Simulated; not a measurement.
**CaSi2: single point with PBE**

The system is CaSi2.

```
Ca Si
1.0
     1.91913    1.10801    5.27851
    -1.91913    1.10801    5.27851
     0.00000   -2.21602    5.27851
Ca Si
1 2
Direct
  0.00000 0.00000 0.00000
  0.19684 0.19684 0.19684
  0.80316 0.80316 0.80316
```

The cell is a database's computed one.

```
Program             : unnamed code
Task                : single point
Functional          : PBE
Potentials or basis : built-in PAW
Cutoff              : 420 eV (not typed: the program's choice for these potentials)
k mesh              : 8 × 8 × 8
Occupations         : gaussian, width 0.02 eV
Spin                : no spin polarisation
```

```
Pressure               : 0.4 GPa
Largest force          : 0.128 eV/Å
Band gap on the k mesh : none (metal or under the smearing width)
```

Forces on the atoms (eV/Å):
```
Ca   0.000  0.000  0.000
Si   0.000  0.000  0.128
Si   0.000  0.000 -0.128
```

Levels at points of the mesh, in eV from the Fermi level:
```csv
k point,band 5,band 6,band 7,band 8,band 9,band 10,band 11,band 12,band 13
"(0.00, 0.00, 0.00)",-11.24,-4.29,-2.39,-1.03,-1.03,1.89,2.91,2.91,2.92
"(0.00, 0.00, -0.50)",-8.95,-7.22,-2.48,-2.45,-1.78,-0.02,0.75,3.53,4.00
"(0.00, -0.50, -0.50)",-8.74,-7.32,-3.39,-2.28,-1.84,0.01,2.22,3.08,3.55
"(-0.50, -0.50, -0.50)",-10.95,-5.87,-0.71,-0.71,0.40,1.42,1.70,1.70,2.63
```

It took 2.2 s on 2 threads of Intel(R) Xeon(R) Platinum 8259CL CPU @ 2.50GHz (Skylake/Cascade Lake), with other jobs on the host, peak memory 0.41 GiB.
